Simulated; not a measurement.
# AlGaN2: sliding across a plane

The task, for AlGaN2: slide the crystal rigidly across a (0 0 1) plane.

Computed with an electronic-structure code (DFT r2SCAN, scalar-relativistic, plane waves, PAW, unless a step's input says otherwise).

2 further runs of the same task are left out: 2 set aside as unsound or not needed. Runs told in other sessions of the task aren't counted.

### Step 1. Starting point

The structure is tetragonal, space group P-4m2 (No. 115). The conventional cell has a = 3.139 Å, b = 3.139 Å, c = 4.422 Å, α = 90.00°, β = 90.00°, γ = 90.00°. Around Al (site symmetry -4m2) lie 4 N at 1.89 Å. Ga (site symmetry -4m2) has 4 N at 1.95 Å in its first shell of neighbours. Around N (site symmetry 2mm) lie 2 Al at 1.89 Å and 2 Ga at 1.95 Å.

Coordinates:

```
CELL_PARAMETERS angstrom
-3.13853 0.00000 0.00000
0.00000 -3.13853 0.00000
0.00000 0.00000 13.26707
ATOMIC_POSITIONS crystal
Al 0.50000 0.50000 0.16667
Al 0.50000 0.50000 0.50000
Al 0.50000 0.50000 0.83333
Ga 0.00000 0.00000 0.33333
Ga 0.00000 0.00000 0.66667
Ga 0.00000 0.00000 0.00000
N 0.50000 0.00000 0.24636
N 0.50000 0.00000 0.57969
N 0.50000 0.00000 0.91303
N 0.00000 0.50000 0.08697
N 0.00000 0.50000 0.42031
N 0.00000 0.50000 0.75364
```

It goes back to an entry of the Materials Project, which need not be the stable form.

It is built from the cell relaxed beforehand with the same method (10.89 Å³/atom).

### Step 2. The reference cell

The cell is repeated 3 times, 12 atoms in all. Reference values: F = -15314.4229 eV; pressure 0.01 GPa; largest force 0.000 eV/Å; gap on the mesh 3.37 eV. It was computed beforehand with the settings of the runs below.

### Step 3. Setting up sliding across a plane

The cut lies on the cell's a–b face, a (0 0 1) plane of area 9.85 Å², between layers 1.15 Å apart (Ga below, N above); the cell is 13.3 Å thick. Vector c is tilted by f times 1·a − 1·b (length 4.439 Å) with the atoms' Cartesian places fixed: one unrelaxed fault per cell.

### Step 4. f = 0.167

File input.yaml:

```yaml
crystal:
  lattice:
    - [-3.1385264194, 0.0, 0.0]
    - [0.0, -3.1385264194, 0.0]
    - [-0.5231923541, 0.5231923541, 13.26707018]
  atoms:
    - { symbol: Al, position: [0.4794681167, 0.5205318833, 0.1231666667] }
    - { symbol: Al, position: [0.42390145, 0.57609855, 0.4565] }
    - { symbol: Al, position: [0.3683347833, 0.6316652167, 0.7898333333] }
    - { symbol: Ga, position: [-0.0483152167, 0.0483152167, 0.2898333333] }
    - { symbol: Ga, position: [-0.1038818833, 0.1038818833, 0.6231666667] }
    - { symbol: Ga, position: [-0.15944855, 0.15944855, 0.9565] }
    - { symbol: "N", position: [0.4661830618, 0.0338169382, 0.202861057] }
    - { symbol: "N", position: [0.4106163951, 0.0893836049, 0.5361943903] }
    - { symbol: "N", position: [0.3550497285, 0.1449502715, 0.8695277237] }
    - { symbol: "N", position: [-0.0072468285, 0.5072468285, 0.0434722763] }
    - { symbol: "N", position: [-0.0628134951, 0.5628134951, 0.3768056097] }
    - { symbol: "N", position: [-0.1183801618, 0.6183801618, 0.710138943] }
basis:
  ecutwfc: 500
kpoints:
  mp_grid: { grid: [7, 7, 2] }
hamiltonian:
  xc: r2scan
scf:
  occupations: { method: gaussian, width: 0.05 }
output:
  forces: true
  stress: true
  eigenvalues: true
```

Started as:

```bash
> dft run input.yaml --threads 2 --pin off --max-ram 5120MiB --backend cpu --events-out ev --progress --plain --runs-dir out
```

Standard output, shortened:

```text
Warning: RAYON_NUM_THREADS=2 ignored (pool sized by the plan → 2); use --threads N
[...]
Pseudopotentials: kind: paw
Pseudopotential: Al, paw, valence charge 3, recommended cutoff 500 eV (meta_gga), Al.paw
Pseudopotential: Ga, paw, valence charge 13, recommended cutoff 500 eV (meta_gga), Ga.paw
Pseudopotential: N, paw, valence charge 5, recommended cutoff 500 eV (meta_gga), N.paw
Functional definition: r2SCAN
[...]
Crystal: 12 atoms, lattice volume = 130.685 Å³
Basis set: ecut = 500 eV, 3303 PW (Γ), exchange–correlation on 96×96×400 points (64 copies of the dense FFT grid, shifted against one another)
Bands: 51, of which v1, the nominal top of the filled ones, is band 39 counted from 1 (38 counted from 0)
Symmetry: 1 space group operations
Space group: P1 (ITA 1), of the structure as read, at distance tolerance 5.1e-5 Å
k-points: 50 of 98 (time reversal used)
[...]
SCF iter   1: F=—  HF=-15312.255476 eV  |F-HF|=—  |Δ(HF+E_count)|=         —  Δρ=9.95e-3  dr2=9.18e-2  dr2_τ=7.82e-1  ethr=1.77e-3  ⟨swp⟩=7.3  Hψ=11377  notcnv=0  defer=76
[...]
SCF iter   8: F=-15312.556660 eV  HF=-15312.556660 eV  |F-HF|=3.91e-8  |Δ(HF+E_count)|=   6.86e-8  Δρ=6.02e-6  dr2=4.51e-8  dr2_τ=4.21e-9  ethr=1.28e-10  ⟨swp⟩=10.8  Hψ=10620  notcnv=0
[...]
SCF converged after 8 iterations
Free energy (F): -15312.556660 eV
[...]
E sigma→0 (E₀):  -15312.556660 eV
Fermi energy:    9.780386 eV
[...]
--- Forces (eV/Å), atoms counted from 1 ---
  atom   1  Al     0.27768931    -0.48525277     0.57602169
  atom   2  Al    -0.00171808    -0.00086081    -0.06946039
  atom   3  Al    -0.11105681    -0.07602666    -0.17090569
  atom   4  Ga    -0.01176430    -0.00227975    -0.07349325
  atom   5  Ga    -0.00809268    -0.00577642    -0.05315058
  atom   6  Ga     0.77066368     4.64884984    -5.00326422
  atom   7  N      0.15783347    -0.00136685     0.08294934
  atom   8  N     -0.00386388     0.00563307     0.06633549
[...]
--- Stress (GPa, compression-positive) ---
       -1.275057       2.295279       2.540962
        2.295284       5.489991      -9.631110
        2.540958      -9.631111       9.583699
  P = ⅓ Tr σ = 4.5995 GPa (45.995 kbar)
--- Band table (eV; the first three rows and the last of 50) ---
[...]
```

It took 30 s on 2 threads of AMD EPYC 7R32 (Zen 2), shared host; peak memory 0.79 GiB.

### Step 5. f = 0.333

File input.yaml:

```yaml
crystal:
  lattice:
    - [-3.1385264194, 0.0, 0.0]
    - [0.0, -3.1385264194, 0.0]
    - [-1.0460708556, 1.0460708556, 13.26707018]
  atoms:
    - { symbol: Al, position: [0.45894855, 0.54105145, 0.1231666667] }
    - { symbol: Al, position: [0.34784855, 0.65215145, 0.4565] }
    - { symbol: Al, position: [0.23674855, 0.76325145, 0.7898333333] }
    - { symbol: Ga, position: [-0.09660145, 0.09660145, 0.2898333333] }
    - { symbol: Ga, position: [-0.20770145, 0.20770145, 0.6231666667] }
    - { symbol: Ga, position: [-0.31880145, 0.31880145, 0.9565] }
    - { symbol: "N", position: [0.4323864097, 0.0676135903, 0.202861057] }
    - { symbol: "N", position: [0.3212864097, 0.1787135903, 0.5361943903] }
    - { symbol: "N", position: [0.2101864097, 0.2898135903, 0.8695277237] }
    - { symbol: "N", position: [-0.0144893097, 0.5144893097, 0.0434722763] }
    - { symbol: "N", position: [-0.1255893097, 0.6255893097, 0.3768056097] }
    - { symbol: "N", position: [-0.2366893097, 0.7366893097, 0.710138943] }
basis:
  ecutwfc: 500
kpoints:
  mp_grid: { grid: [7, 7, 2] }
hamiltonian:
  xc: r2scan
scf:
  occupations: { method: gaussian, width: 0.05 }
output:
  forces: true
  stress: true
  eigenvalues: true
```

Started as:

```bash
> dft run input.yaml --threads 2 --pin off --max-ram 5120MiB --backend cpu --events-out ev --progress --plain --runs-dir out
```

Standard output, shortened:

```text
Warning: RAYON_NUM_THREADS=2 ignored (pool sized by the plan → 2); use --threads N
[...]
[... 5 set-up lines as earlier in the session ...]
[...]
Crystal: 12 atoms, lattice volume = 130.685 Å³
Basis set: ecut = 500 eV, 3323 PW (Γ), exchange–correlation on 96×96×400 points (64 copies of the dense FFT grid, shifted against one another)
Bands: 51, of which v1, the nominal top of the filled ones, is band 39 counted from 1 (38 counted from 0)
[... 2 set-up lines as earlier in the session ...]
k-points: 50 of 98 (time reversal used)
[...]
SCF converged after 8 iterations
Free energy (F): -15310.532960 eV
[...]
E sigma→0 (E₀):  -15310.532960 eV
Fermi energy:    9.339220 eV
[...]
--- Forces (eV/Å), atoms counted from 1 ---
  atom   1  Al     0.52577095    -0.70291343     2.78682788
  atom   2  Al    -0.00287786    -0.00089661    -0.09010175
  atom   3  Al    -0.17936623    -0.05584351    -0.54369556
  atom   4  Ga    -0.01842799    -0.00208320    -0.13322278
  atom   5  Ga    -0.01257101    -0.00736790    -0.03519365
  atom   6  Ga     2.67848611     1.93235631    -6.75824340
  atom   7  N      0.22367762    -0.00942810     0.07283442
  atom   8  N     -0.00607204     0.00696867     0.08307770
[...]
--- Stress (GPa, compression-positive) ---
       -3.537249       1.549308       2.421199
        1.549310       3.916516      -6.849792
        2.421191      -6.849794      20.570551
  P = ⅓ Tr σ = 6.9833 GPa (69.833 kbar)
--- Band table (eV; the first three rows and the last of 50) ---
[...]
```

It took 30 s on 2 threads of AMD EPYC 7R32 (Zen 2), shared host; peak memory 0.79 GiB.

### Step 6. f = 0.500

File input.yaml:

```yaml
crystal:
  lattice:
    - [-3.1385264194, 0.0, 0.0]
    - [0.0, -3.1385264194, 0.0]
    - [-1.5692632097, 1.5692632097, 13.26707018]
  atoms:
    - { symbol: Al, position: [0.4384166667, 0.5615833333, 0.1231666667] }
    - { symbol: Al, position: [0.27175, 0.72825, 0.4565] }
    - { symbol: Al, position: [0.1050833333, 0.8949166667, 0.7898333333] }
    - { symbol: Ga, position: [-0.1449166667, 0.1449166667, 0.2898333333] }
    - { symbol: Ga, position: [-0.3115833333, 0.3115833333, 0.6231666667] }
    - { symbol: Ga, position: [-0.47825, 0.47825, 0.9565] }
    - { symbol: "N", position: [0.3985694715, 0.1014305285, 0.202861057] }
    - { symbol: "N", position: [0.2319028048, 0.2680971952, 0.5361943903] }
    - { symbol: "N", position: [0.0652361382, 0.4347638618, 0.8695277237] }
    - { symbol: "N", position: [-0.0217361382, 0.5217361382, 0.0434722763] }
    - { symbol: "N", position: [-0.1884028048, 0.6884028048, 0.3768056097] }
    - { symbol: "N", position: [-0.3550694715, 0.8550694715, 0.710138943] }
basis:
  ecutwfc: 500
kpoints:
  mp_grid: { grid: [7, 7, 2] }
hamiltonian:
  xc: r2scan
scf:
  occupations: { method: gaussian, width: 0.05 }
output:
  forces: true
  stress: true
  eigenvalues: true
```

Started as:

```bash
> dft run input.yaml --threads 2 --pin off --max-ram 5120MiB --backend cpu --events-out ev --progress --plain --runs-dir out
```

Standard output, shortened:

```text
Warning: crystal.symmetry: narrowed to the stabiliser of the k-point mesh — unitary ops 4 → 1; excluded 3 operations that carry a point of the 7×7×2 mesh (shift [0, 0, 0]) off the mesh (the run samples exactly the mesh kpoints.mp_grid names, as under crystal.symmetry.detect: false, and [...]
Warning: RAYON_NUM_THREADS=2 ignored (pool sized by the plan → 2); use --threads N
[...]
[... 5 set-up lines as earlier in the session ...]
[...]
Crystal: 12 atoms, lattice volume = 130.685 Å³
Basis set: ecut = 500 eV, 3337 PW (Γ), exchange–correlation on 96×96×400 points (64 copies of the dense FFT grid, shifted against one another)
Bands: 51, of which v1, the nominal top of the filled ones, is band 39 counted from 1 (38 counted from 0)
[... 1 set-up line as earlier in the session ...]
[...]
SCF iter   9: F=-15309.994540 eV  HF=-15309.994540 eV  |F-HF|=1.31e-8  |Δ(HF+E_count)|=   1.19e-7  Δρ=6.02e-6  dr2=5.11e-8  dr2_τ=2.92e-9  ethr=1.28e-10  ⟨swp⟩=8.7  Hψ=10573  notcnv=0
[...]
SCF converged after 9 iterations
Free energy (F): -15309.994540 eV
[...]
E sigma→0 (E₀):  -15309.993814 eV
Entropy (-TS):   -0.001451 eV (-0.121 meV/atom)
Fermi energy:    8.901587 eV
[...]
--- Forces (eV/Å), atoms counted from 1 ---
  atom   1  Al     0.00002757     0.00000455     4.64522536
  atom   2  Al     0.00003721     0.00001286    -0.00604120
  atom   3  Al     0.00002037     0.00001208    -0.71995219
  atom   4  Ga    -0.00001512    -0.00000162    -0.10362997
  atom   5  Ga    -0.00004142    -0.00001093     0.07770525
  atom   6  Ga    -0.00002025    -0.00000488    -4.20259817
  atom   7  N      0.00006547    -0.00001350    -0.03296381
  atom   8  N      0.00015344    -0.00002246    -0.00284209
[...]
--- Stress (GPa, compression-positive) ---
      -11.663941      -0.000156      -0.000332
       -0.000156       2.336911       0.000079
       -0.000332       0.000079      24.292915
  P = ⅓ Tr σ = 4.9886 GPa (49.886 kbar)
--- Band table (eV; the first three rows and the last of 50) ---
[...]
```

It took 33 s on 2 threads of AMD EPYC 7R32 (Zen 2), shared host; peak memory 0.79 GiB.

### Step 7. Point f = 0.083

File input.yaml:

```yaml
crystal:
  lattice:
    - [-3.1385264194, 0.0, 0.0]
    - [0.0, -3.1385264194, 0.0]
    - [-0.2614392507, 0.2614392507, 13.26707018]
  atoms:
    - { symbol: Al, position: [0.4897402167, 0.5102597833, 0.1231666667] }
    - { symbol: Al, position: [0.46197355, 0.53802645, 0.4565] }
    - { symbol: Al, position: [0.4342068833, 0.5657931167, 0.7898333333] }
    - { symbol: Ga, position: [-0.0241431167, 0.0241431167, 0.2898333333] }
    - { symbol: Ga, position: [-0.0519097833, 0.0519097833, 0.6231666667] }
    - { symbol: Ga, position: [-0.07967645, 0.07967645, 0.9565] }
    - { symbol: "N", position: [0.483101674, 0.016898326, 0.202861057] }
    - { symbol: "N", position: [0.4553350073, 0.0446649927, 0.5361943903] }
    - { symbol: "N", position: [0.4275683406, 0.0724316594, 0.8695277237] }
    - { symbol: "N", position: [-0.0036212406, 0.5036212406, 0.0434722763] }
    - { symbol: "N", position: [-0.0313879073, 0.5313879073, 0.3768056097] }
    - { symbol: "N", position: [-0.059154574, 0.559154574, 0.710138943] }
basis:
  ecutwfc: 500
kpoints:
  mp_grid: { grid: [7, 7, 2] }
hamiltonian:
  xc: r2scan
scf:
  occupations: { method: gaussian, width: 0.05 }
output:
  forces: true
  stress: true
  eigenvalues: true
```

Started as:

```bash
> dft run input.yaml --threads 2 --pin off --max-ram 5120MiB --backend cpu --events-out ev --progress --plain --runs-dir out
```

Standard output, shortened:

```text
[...]
SCF converged after 8 iterations
Free energy (F): -15313.880357 eV
[...]
E sigma→0 (E₀):  -15313.880357 eV
Fermi energy:    9.831970 eV
[...]
--- Forces (eV/Å), atoms counted from 1 ---
  atom   1  Al     0.11776672    -0.24227909     0.12665526
  atom   2  Al    -0.00086243    -0.00045605    -0.02119637
  atom   3  Al    -0.05549447    -0.04651614    -0.04330418
  atom   4  Ga    -0.00611146    -0.00089694    -0.02159948
  atom   5  Ga    -0.00404069    -0.00292643    -0.01703469
  atom   6  Ga    -0.39696250     2.75421458    -1.51098861
  atom   7  N      0.08458712     0.00398440     0.02693120
  atom   8  N     -0.00187067     0.00292771     0.02050881
[...]
--- Stress (GPa, compression-positive) ---
       -0.563321       0.661996       2.268697
        0.661996       2.128375      -5.383995
        2.268697      -5.383991       2.721466
  P = ⅓ Tr σ = 1.4288 GPa (14.288 kbar)
--- Band table (eV; the first three rows and the last of 50) ---
[...]
```

It took 29 s on 2 threads of AMD EPYC 7R32 (Zen 2), shared host; peak memory 0.79 GiB.

### Step 8. f = 0.250

File input.yaml:

```yaml
crystal:
  lattice:
    - [-3.1385264194, 0.0, 0.0]
    - [0.0, -3.1385264194, 0.0]
    - [-0.7846316049, 0.7846316049, 13.26707018]
  atoms:
    - { symbol: Al, position: [0.4692083333, 0.5307916667, 0.1231666667] }
    - { symbol: Al, position: [0.385875, 0.614125, 0.4565] }
    - { symbol: Al, position: [0.3025416667, 0.6974583333, 0.7898333333] }
    - { symbol: Ga, position: [-0.0724583333, 0.0724583333, 0.2898333333] }
    - { symbol: Ga, position: [-0.1557916667, 0.1557916667, 0.6231666667] }
    - { symbol: Ga, position: [-0.239125, 0.239125, 0.9565] }
    - { symbol: "N", position: [0.4492847358, 0.0507152642, 0.202861057] }
    - { symbol: "N", position: [0.3659514024, 0.1340485976, 0.5361943903] }
    - { symbol: "N", position: [0.2826180691, 0.2173819309, 0.8695277237] }
    - { symbol: "N", position: [-0.0108680691, 0.5108680691, 0.0434722763] }
    - { symbol: "N", position: [-0.0942014024, 0.5942014024, 0.3768056097] }
    - { symbol: "N", position: [-0.1775347358, 0.6775347358, 0.710138943] }
basis:
  ecutwfc: 500
kpoints:
  mp_grid: { grid: [7, 7, 2] }
hamiltonian:
  xc: r2scan
scf:
  occupations: { method: gaussian, width: 0.05 }
output:
  forces: true
  stress: true
  eigenvalues: true
```

Started as:

```bash
> dft run input.yaml --threads 2 --pin off --max-ram 5120MiB --backend cpu --events-out ev --progress --plain --runs-dir out
```

Standard output, shortened:

```text
[...]
SCF converged after 8 iterations
Free energy (F): -15311.262266 eV
[...]
E sigma→0 (E₀):  -15311.262266 eV
Fermi energy:    9.709245 eV
[...]
--- Forces (eV/Å), atoms counted from 1 ---
  atom   1  Al     0.45094516    -0.67297443     1.47455555
  atom   2  Al    -0.00247228    -0.00103260    -0.10203322
  atom   3  Al    -0.16041258    -0.07672688    -0.35326246
  atom   4  Ga    -0.01626690    -0.00298156    -0.11912483
  atom   5  Ga    -0.01147616    -0.00758804    -0.06792912
  atom   6  Ga     2.65999296     4.13213217    -7.40833981
  atom   7  N      0.20951396    -0.00939245     0.10864882
  atom   8  N     -0.00560532     0.00723570     0.09644118
[...]
--- Stress (GPa, compression-positive) ---
       -1.398933       2.952626       1.733913
        2.952633       5.764025     -10.007891
        1.733906     -10.007901      16.514251
  P = ⅓ Tr σ = 6.9598 GPa (69.598 kbar)
--- Band table (eV; the first three rows and the last of 50) ---
[...]
```

Wall time 30 s (2 threads of AMD EPYC 7R32 (Zen 2), shared host); peak memory 0.79 GiB.

### Step 9. f = 0.417

File input.yaml:

```yaml
crystal:
  lattice:
    - [-3.1385264194, 0.0, 0.0]
    - [0.0, -3.1385264194, 0.0]
    - [-1.307823959, 1.307823959, 13.26707018]
  atoms:
    - { symbol: Al, position: [0.44867645, 0.55132355, 0.1231666667] }
    - { symbol: Al, position: [0.30977645, 0.69022355, 0.4565] }
    - { symbol: Al, position: [0.17087645, 0.82912355, 0.7898333333] }
    - { symbol: Ga, position: [-0.12077355, 0.12077355, 0.2898333333] }
    - { symbol: Ga, position: [-0.25967355, 0.25967355, 0.6231666667] }
    - { symbol: Ga, position: [-0.39857355, 0.39857355, 0.9565] }
    - { symbol: "N", position: [0.4154677975, 0.0845322025, 0.202861057] }
    - { symbol: "N", position: [0.2765677975, 0.2234322025, 0.5361943903] }
    - { symbol: "N", position: [0.1376677975, 0.3623322025, 0.8695277237] }
    - { symbol: "N", position: [-0.0181148975, 0.5181148975, 0.0434722763] }
    - { symbol: "N", position: [-0.1570148975, 0.6570148975, 0.3768056097] }
    - { symbol: "N", position: [-0.2959148975, 0.7959148975, 0.710138943] }
basis:
  ecutwfc: 500
kpoints:
  mp_grid: { grid: [7, 7, 2] }
hamiltonian:
  xc: r2scan
scf:
  occupations: { method: gaussian, width: 0.05 }
output:
  forces: true
  stress: true
  eigenvalues: true
```

Started as:

```bash
> dft run input.yaml --threads 2 --pin off --max-ram 5120MiB --backend cpu --events-out ev --progress --plain --runs-dir out
```

Standard output, shortened:

```text
[...]
SCF converged after 9 iterations
Free energy (F): -15310.157687 eV
[...]
E sigma→0 (E₀):  -15310.157687 eV
Fermi energy:    9.022269 eV
[...]
--- Forces (eV/Å), atoms counted from 1 ---
  atom   1  Al     0.36840584    -0.46862499     4.09289281
  atom   2  Al    -0.00236953    -0.00052333    -0.04096301
  atom   3  Al    -0.13269229    -0.02916123    -0.69073550
  atom   4  Ga    -0.01472733    -0.00056926    -0.11909437
  atom   5  Ga    -0.00921050    -0.00489742     0.03420987
  atom   6  Ga     1.11681352     0.41400158    -4.94607869
  atom   7  N      0.16259174    -0.00391567     0.00259339
  atom   8  N     -0.00423904     0.00459529     0.03305383
[...]
--- Stress (GPa, compression-positive) ---
       -8.664753       0.240561       2.917597
        0.240558       2.712512      -3.226926
        2.917591      -3.226922      23.113497
  P = ⅓ Tr σ = 5.7204 GPa (57.204 kbar)
--- Band table (eV; the first three rows and the last of 50) ---
[...]
```

It took 37 s on 2 threads of AMD EPYC 7R32 (Zen 2), shared host; peak memory 0.81 GiB.

### Step 10. The scan collected

Collected from the runs (energy zero: the undisturbed cell):

```tsv
f	γ (mJ/m²)	shear traction (GPa)	gap on the mesh (eV)
0.000	0	0.0	3.37
0.083	883	45.6	3.27
0.167	3036	64.2	2.87
0.250	5141	45.2	2.28
0.333	6327	21.5	1.34
0.417	6938	12.7	0.49
0.500	7203	0.0	0.09
```

Not run, since symmetry makes them alike: 0.667 repeats 0.333, 0.833 repeats 0.167, 0.583 repeats 0.417, 0.750 repeats 0.250, 0.917 repeats 0.083. Energy, pressure and gap are the same there.

### Step 11. What came out

```
                      quantity                    value
  highest fault energy sampled  7203 mJ/m² at f = 0.500
largest shear traction sampled                 64.2 GPa
```

In words: The highest point computed is 7203 mJ/m², at f = 0.500; the true top can lie between points. Nothing is relaxed, so these energies are upper bounds; letting the layers move apart would lower them. The gap on the mesh stays between 0.09 and 3.37 eV.
